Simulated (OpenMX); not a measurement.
# TiNi (Pm-3m) in OpenMX: notebook

Runs on TiNi. Level: PBE. Tasks: single point.

Everything below comes from runs of OpenMX 3.8.5. Logs are shortened: lines on timing, memory, paths and dates and some standing lists are left out, and cuts for length are marked.

## Step 1: The crystal as given

The structure is cubic, space group Pm-3m (No. 221). The conventional cell has a = 2.988 Å, b = 2.988 Å, c = 2.988 Å, α = 90.00°, β = 90.00°, γ = 90.00°. Around Ni (site symmetry m-3m) lie 8 Ti at 2.59 Å. Ti (site symmetry m-3m) is surrounded by 8 Ni at 2.59 Å.

The cell comes from a database or a generator and needn't be the stable form of this composition.

## Step 2: Single point, PBE, collinear spin, ferromagnetic start

TiNi.dat reads:

```
System.CurrrentDirectory             ./
System.Name                          TiNi
DATA.PATH                            ./DFT_DATA13
level.of.stdout                      1
level.of.fileout                     0
Species.Number                       2
<Definition.of.Atomic.Species
  Ni  Ni6.0H-s2p2d1          Ni_PBE13H
  Ti  Ti7.0-s2p2d1           Ti_PBE13
Definition.of.Atomic.Species>

Atoms.Number                         2
Atoms.SpeciesAndCoordinates.Unit     FRAC
<Atoms.SpeciesAndCoordinates
    1  Ni    0.0000000000    0.0000000000    0.0000000000   9.500  8.500
    2  Ti    0.5000000000    0.5000000000    0.5000000000   6.500  5.500
Atoms.SpeciesAndCoordinates>

Atoms.UnitVectors.Unit               Ang
<Atoms.UnitVectors
     2.9880661300    0.0000000000    0.0000000000
     0.0000000000    2.9880661300    0.0000000000
     0.0000000000    0.0000000000    2.9880661300
Atoms.UnitVectors>

scf.XcType                           GGA-PBE
scf.SpinPolarization                 on
scf.ElectronicTemperature            580.226
scf.energycutoff                     700.0
scf.maxIter                          160
scf.EigenvalueSolver                 band
scf.Kgrid                            7 7 7
scf.Mixing.Type                      rmm-diisk
scf.Init.Mixing.Weight               0.01
scf.Min.Mixing.Weight                0.001
scf.Max.Mixing.Weight                0.2
scf.Mixing.History                   40
scf.Mixing.StartPulay                15
scf.criterion                        1.0e-8
scf.stress.tensor                    on
MD.Type                              nomd
```

Potentials or basis: OpenMX 2013 PBE set, Ni6.0H-s2p2d1, Ti7.0-s2p2d1, grid cutoff 700 Ry.

Run with:

```console
$ openmx TiNi.dat -nt 1 > TiNi.std
```

TiNi.out:

```text
Required cutoff energy (Ryd) for 3D-grids = 700.0000
      Used cutoff energy (Ryd) for 3D-grids = 713.1882, 713.1882, 713.1882
  Num. of grids of a-, b-, and c-axes = 48, 48, 48

  Num.Grid1.    48
  Num.Grid2.    48
  Num.Grid3.    48

  Cell_Volume =    180.039219556011 (Bohr^3)
  GridVol     =      0.001627958800 (Bohr^3)
  Cell vectors (bohr) of the grid cell (gtv)
    gtv_a =  0.117638046280,  0.000000000000,  0.000000000000
    gtv_b =  0.000000000000,  0.117638046280,  0.000000000000
    gtv_c =  0.000000000000,  0.000000000000,  0.117638046280
    |gtv_a| =  0.117638046280
    |gtv_b| =  0.117638046280
    |gtv_c| =  0.117638046280

***********************************************************

***********************************************************
                  SCF history at MD= 1
***********************************************************

   SCF=   1  NormRD=  1.000000000000  Uele= -41.740328255165
   SCF=   2  NormRD=  7.319018680198  Uele= -41.702276486373
   SCF=   3  NormRD=  7.294500731441  Uele= -41.699033026556
   SCF=   4  NormRD=  4.290372067216  Uele= -41.242009459979
   SCF=   5  NormRD=  4.477228970981  Uele= -41.732942724499
   SCF=   6  NormRD=  3.414241208295  Uele= -41.615186405708
   SCF=   7  NormRD=  2.845762979110  Uele= -41.691181619638
   SCF=   8  NormRD=  2.524110106801  Uele= -41.787415577461
   SCF=   9  NormRD=  2.145390050499  Uele= -41.790508817562
   SCF=  10  NormRD=  1.958922891328  Uele= -41.863942560791
[... 16 lines left out ...]
   SCF=  27  NormRD=  0.000389289344  Uele= -41.910847396171
   SCF=  28  NormRD=  0.000416749732  Uele= -41.910849187313
   SCF=  29  NormRD=  0.000012052115  Uele= -41.910789088645
   SCF=  30  NormRD=  0.000034738036  Uele= -41.910783498157
   SCF=  31  NormRD=  0.000027808137  Uele= -41.910784609220
   SCF=  32  NormRD=  0.000003805257  Uele= -41.910788453035
   SCF=  33  NormRD=  0.000001719849  Uele= -41.910788773789
   SCF=  34  NormRD=  0.000000276364  Uele= -41.910788994597
   SCF=  35  NormRD=  0.000000039922  Uele= -41.910789029720
   SCF=  36  NormRD=  0.000000007592  Uele= -41.910789036512

***********************************************************
        Total energy (Hartree) at MD = 1
***********************************************************

  Uele.        -41.910789036512

  Ukin.        107.424517015438
  UH0.       -2695.758465651250
  UH1.           0.008103801729
  Una.        -105.431652697613
  Unl.         -11.922196840226
  Uxc0.        -13.695915048449
  Uxc1.        -13.695915048331
  Ucore.      2506.021756911952
  Uhub.          0.000000000000
  Ucs.           0.000000000000
  Uzs.           0.000000000000
  Uzo.           0.000000000000
  Uef.           0.000000000000
  UvdW           0.000000000000
  Utot.       -227.049767556750

  Note:
[... 19 lines left out ...]
  (see also PRB 72, 045121(2005) for the energy contributions)

  Chemical potential (Hartree)      -0.241983534434

***********************************************************
           Eigenvalues (Hartree) of SCF KS-eq.
***********************************************************

   Chemical Potential (Hatree) =  -0.24198353443438
   Number of States            =  29.99999999999995
   Eigenvalues
              Up-spin           Down-spin

   kloop=0
   k1=  -0.42857 k2=  -0.42857 k3=  -0.42857

    1   -4.04863026129152  -4.04863026130166
    2   -2.59597742887252  -2.59597742888384
    3   -2.59593567544070  -2.59593567545202
    4   -2.59593563722110  -2.59593563723242
    5   -2.35005980127495  -2.35005980101093
    6   -1.48191273441128  -1.48191273413975
[... 14 lines left out ...]
   21    0.07322975890593   0.07322975909607
   22    0.07323228367912   0.07323228386916
   [... 4 higher levels ...]

   kloop=1
   k1=  -0.42857 k2=  -0.42857 k3=  -0.28571

    1   -4.04921623773922  -4.04921623774937
    2   -2.59538764405680  -2.59538764406811
    3   -2.59532859679144  -2.59532859680276
    4   -2.59475430522368  -2.59475430523499
    5   -2.35034731140944  -2.35034731114543
    6   -1.48222069180385  -1.48222069153242
[... 14 lines left out ...]
   21    0.08129633902775   0.08129633912341
   22    0.13100279625140   0.13100279639784
   [... 4 higher levels ...]

   [... 169 further k-points ...]

   kloop=171
   k1=   0.00000 k2=  -0.00000 k3=   0.00000

    1   -4.04870865322384  -4.04870865323399
    2   -2.59152308991459  -2.59152308992587
    3   -2.59152308069485  -2.59152308070614
    4   -2.59152305103839  -2.59152305104967
    5   -2.35310424066395  -2.35310424039980
    6   -1.47353402721966  -1.47353402694965
[... 14 lines left out ...]
   21    0.13277146260388   0.13277146264168
   22    0.13277147041445   0.13277147045247
   [... 4 higher levels ...]

***********************************************************
                   Mulliken populations
***********************************************************

  Total spin moment (muB)   0.000000008

                    Up spin      Down spin     Sum           Diff
      1   Ni      9.058858230  9.058858230  18.117716460  -0.000000000
      2   Ti      5.941141774  5.941141766  11.882283540   0.000000008

 Sum of MulP: up   =    15.00000 down          =    15.00000
              total=    30.00000 ideal(neutral)=    30.00000

  Decomposed Mulliken populations

    1   Ni          Up spin      Down spin     Sum           Diff
            multiple
  s           0    0.999041220  0.999041220   1.998082439  -0.000000000
   sum over m      0.999041220  0.999041220   1.998082439  -0.000000000
  s           1    0.512553593  0.512553594   1.025107187  -0.000000000
   sum over m      0.512553593  0.512553594   1.025107187  -0.000000000
   sum over m+mul  1.511594813  1.511594813   3.023189626  -0.000000000
  px          0    0.998520699  0.998520699   1.997041398  -0.000000000
  py          0    0.998520696  0.998520696   1.997041392  -0.000000000
  pz          0    0.998520696  0.998520696   1.997041393  -0.000000000
   sum over m      2.995562092  2.995562092   5.991124184  -0.000000000
  px          1    0.047462799  0.047462799   0.094925598  -0.000000000
  py          1    0.047463001  0.047463001   0.094926003  -0.000000000
  pz          1    0.047462968  0.047462968   0.094925936  -0.000000000
   sum over m      0.142388769  0.142388769   0.284777538  -0.000000000
   sum over m+mul  3.137950861  3.137950861   6.275901721  -0.000000000
  d3z^2-r^2   0    0.871416211  0.871416211   1.742832421   0.000000000
  dx^2-y^2    0    0.871416289  0.871416288   1.742832577   0.000000000
  dxy         0    0.888826685  0.888826685   1.777653370  -0.000000000
  dxz         0    0.888826670  0.888826670   1.777653340  -0.000000000
  dyz         0    0.888826702  0.888826702   1.777653404  -0.000000000
   sum over m      4.409312556  4.409312556   8.818625112   0.000000000
   sum over m+mul  4.409312556  4.409312556   8.818625112   0.000000000

    2   Ti          Up spin      Down spin     Sum           Diff
            multiple
  s           0    0.990698772  0.990698772   1.981397544   0.000000000
   sum over m      0.990698772  0.990698772   1.981397544   0.000000000
  s           1    0.355253464  0.355253464   0.710506927   0.000000000
   sum over m      0.355253464  0.355253464   0.710506927   0.000000000
   sum over m+mul  1.345952236  1.345952235   2.691904471   0.000000000
  px          0    0.988695426  0.988695426   1.977390852   0.000000000
  py          0    0.988695492  0.988695492   1.977390984   0.000000000
  pz          0    0.988695486  0.988695486   1.977390972   0.000000000
   sum over m      2.966086404  2.966086404   5.932172808   0.000000000
  px          1    0.061321102  0.061321102   0.122642203  -0.000000000
  py          1    0.061321403  0.061321403   0.122642805  -0.000000000
  pz          1    0.061321382  0.061321382   0.122642764  -0.000000000
   sum over m      0.183963886  0.183963887   0.367927773  -0.000000000
   sum over m+mul  3.150050291  3.150050291   6.300100581  -0.000000000
  d3z^2-r^2   0    0.252828291  0.252828288   0.505656579   0.000000003
  dx^2-y^2    0    0.252828523  0.252828520   0.505657043   0.000000003
  dxy         0    0.313160603  0.313160603   0.626321206   0.000000000
  dxz         0    0.313160584  0.313160583   0.626321167   0.000000000
  dyz         0    0.313161247  0.313161246   0.626322493   0.000000000
   sum over m      1.445139248  1.445139240   2.890278488   0.000000008
   sum over m+mul  1.445139248  1.445139240   2.890278488   0.000000008

***********************************************************
       xyz-coordinates (Ang) and forces (Hartree/Bohr)
***********************************************************

<coordinates.forces
  2
    1    Ni     0.00000   0.00000   0.00000   0.000000000115 -0.000000000000  0.000000000000
    2    Ti     1.49403   1.49403   1.49403  -0.000000000115  0.000000000000  0.000000000000
coordinates.forces>

***********************************************************
       Fractional coordinates of the final structure
***********************************************************

     1     Ni     0.00000000000000   0.00000000000000   0.00000000000000
     2     Ti     0.50000000000000   0.50000000000000   0.50000000000000
```

Run time: 3.5 min. Hardware: 1 thread of Arm Neoverse V2, shared host; peak memory 1.4 GiB.

Results:

```
Free energy            : -6178.3589 eV
Pressure               : 4.3 GPa
Band gap on the k mesh : none (metal or under the smearing width)
Net moment             : 0.00 μB per cell
Mulliken charges       : Ni -0.12; Ti +0.12 e
```

Caveat: the transition metal has a single d function, too few for pressures, volumes and moments; Mulliken charges move with the basis; the basis of atomic orbitals isn't converged, which shifts pressures, moduli and gaps.

## Step 3: Single point, PBE, collinear spin, ferromagnetic start (atom 1 moved by [0.05, 0.0, 0.0] A)

Edit TiNi.dat of step 2 so:

```diff
@@ -4,3 +4,3 @@
 level.of.stdout                      1
-level.of.fileout                     0
+level.of.fileout                     1
 Species.Number                       2
@@ -14,3 +14,3 @@
 <Atoms.SpeciesAndCoordinates
-    1  Ni    0.0000000000    0.0000000000    0.0000000000   9.500  8.500
+    1  Ni    0.0167332307    0.0000000000    0.0000000000   9.500  8.500
     2  Ti    0.5000000000    0.5000000000    0.5000000000   6.500  5.500
@@ -39,3 +39,3 @@
 scf.criterion                        1.0e-8
-scf.stress.tensor                    on
 MD.Type                              nomd
+scf.fixed.grid                       0.000000000000 0.000000000000 0.000000000000
```

Potentials or basis: OpenMX 2013 PBE set, Ni6.0H-s2p2d1, Ti7.0-s2p2d1, grid cutoff 700 Ry.

Run with:

```console
$ openmx TiNi.dat -nt 1 > TiNi.std
```

TiNi.out:

```text
Required cutoff energy (Ryd) for 3D-grids = 700.0000
      Used cutoff energy (Ryd) for 3D-grids = 713.1882, 713.1882, 713.1882
  Num. of grids of a-, b-, and c-axes = 48, 48, 48

  Num.Grid1.    48
  Num.Grid2.    48
  Num.Grid3.    48

  Cell_Volume =    180.039219556011 (Bohr^3)
  GridVol     =      0.001627958800 (Bohr^3)
  Cell vectors (bohr) of the grid cell (gtv)
    gtv_a =  0.117638046280,  0.000000000000,  0.000000000000
    gtv_b =  0.000000000000,  0.117638046280,  0.000000000000
    gtv_c =  0.000000000000,  0.000000000000,  0.117638046280
    |gtv_a| =  0.117638046280
    |gtv_b| =  0.117638046280
    |gtv_c| =  0.117638046280

[... 224 lines left out ...]
   sum over m      0.354944786  0.354944787   0.709889573  -0.000000000
   sum over m+mul  1.345660596  1.345660596   2.691321192  -0.000000000
  px          0    0.988727221  0.988727221   1.977454442   0.000000000
  py          0    0.988724139  0.988724139   1.977448278   0.000000000
  pz          0    0.988724133  0.988724133   1.977448266   0.000000000
   sum over m      2.966175493  2.966175493   5.932350986   0.000000000
  px          1    0.061442721  0.061442721   0.122885443   0.000000000
  py          1    0.061001535  0.061001535   0.122003071   0.000000000
  pz          1    0.061001512  0.061001512   0.122003024   0.000000000
   sum over m      0.183445769  0.183445768   0.366891537   0.000000001
   sum over m+mul  3.149621262  3.149621261   6.299242524   0.000000001
  d3z^2-r^2   0    0.252545048  0.252545056   0.505090104  -0.000000009
  dx^2-y^2    0    0.253093028  0.253093037   0.506186066  -0.000000009
  dxy         0    0.313021833  0.313021834   0.626043667  -0.000000001
  dxz         0    0.313021809  0.313021809   0.626043618  -0.000000001
  dyz         0    0.313855639  0.313855640   0.627711278  -0.000000001
   sum over m      1.445537357  1.445537376   2.891074733  -0.000000020
   sum over m+mul  1.445537357  1.445537376   2.891074733  -0.000000020

***********************************************************
       xyz-coordinates (Ang) and forces (Hartree/Bohr)
***********************************************************

<coordinates.forces
  2
    1    Ni     0.05000   0.00000   0.00000  -0.005313115218  0.000000000301 -0.000000004482
    2    Ti     1.49403   1.49403   1.49403   0.005024632491 -0.000000000302  0.000000004492
coordinates.forces>

***********************************************************
       Fractional coordinates of the final structure
***********************************************************

     1     Ni     0.01673323070000   0.00000000000000   0.00000000000000
     2     Ti     0.50000000000000   0.50000000000000   0.50000000000000
```

Wall time 3.2 min (1 thread of Arm Neoverse V2, shared host); peak memory 1.3 GiB.

Results:

```yaml
Free_energy: -6178.3525 eV
Largest_force: 0.273 eV/Å
Band_gap_on_the_k_mesh: none (metal or under the smearing width)
Net_moment: 0.00 μB per cell
Mulliken_charges: Ni -0.12; Ti +0.12 e
```

Forces on the atoms (eV/Å):
```
Ni  -0.273  0.000  0.000
Ti   0.258  0.000  0.000
```

Levels at points of the mesh, in eV from the Fermi level:
Spin up:
| k point | band 13 | band 14 | band 15 | band 16 | band 17 | band 18 |
| --- | --- | --- | --- | --- | --- | --- |
| (0.00, 0.00, 0.00) | -2.04 | -2.04 | 0.42 | 0.43 | 2.45 | 2.45 |
Spin down:
```tsv
k point	band 11	band 12	band 13	band 14	band 15	band 16	band 17	band 18	band 19	band 20
(0.00, 0.00, 0.00)	-3.91	-2.05	-2.04	-2.04	0.42	0.43	2.45	2.45	2.45	10.20
```

Caveat: the transition metal has a single d function, too few for pressures, volumes and moments; Mulliken charges move with the basis; the basis of atomic orbitals isn't converged, which shifts pressures, moduli and gaps.

## Step 4: Single point, PBE, collinear spin, ferromagnetic start (atom 1 moved by [-0.05, 0.0, 0.0] A)

Edit TiNi.dat of step 3 so:

```diff
@@ -14,3 +14,3 @@
 <Atoms.SpeciesAndCoordinates
-    1  Ni    0.0167332307    0.0000000000    0.0000000000   9.500  8.500
+    1  Ni   -0.0167332307    0.0000000000    0.0000000000   9.500  8.500
     2  Ti    0.5000000000    0.5000000000    0.5000000000   6.500  5.500
```

Run with:

```console
$ openmx TiNi.dat -nt 1 > TiNi.std
```

Wall time 3.3 min (1 thread of Arm Neoverse V2, shared host); peak memory 1.3 GiB.

The run converged. Its results:

```yaml
Free_energy: -6178.3525 eV
Largest_force: 0.273 eV/Å
Band_gap_on_the_k_mesh: none (metal or under the smearing width)
Net_moment: 0.00 μB per cell
Mulliken_charges: Ni -0.12; Ti +0.12 e
```

Forces on the atoms (eV/Å):
```
Ni   0.273  0.000  0.000
Ti  -0.258  0.000  0.000
```

Levels at points of the mesh, in eV from the Fermi level:
Spin up:
```
           k point  band 11  band 12  band 13  band 14  band 15  band 16  band 17  band 18  band 19  band 20
(0.00, 0.00, 0.00)    -3.91    -2.05    -2.04    -2.04     0.42     0.43     2.45     2.45     2.45    10.20
```
Spin down:
```
           k point  band 12  band 13  band 14  band 15  band 16  band 17  band 18  band 19
(0.00, 0.00, 0.00)    -2.05    -2.04    -2.04     0.42     0.43     2.45     2.45     2.45
```

Caveat: the transition metal has a single d function, too few for pressures, volumes and moments; Mulliken charges move with the basis; the basis of atomic orbitals isn't converged, which shifts pressures, moduli and gaps.

[end of part 1 of 2]
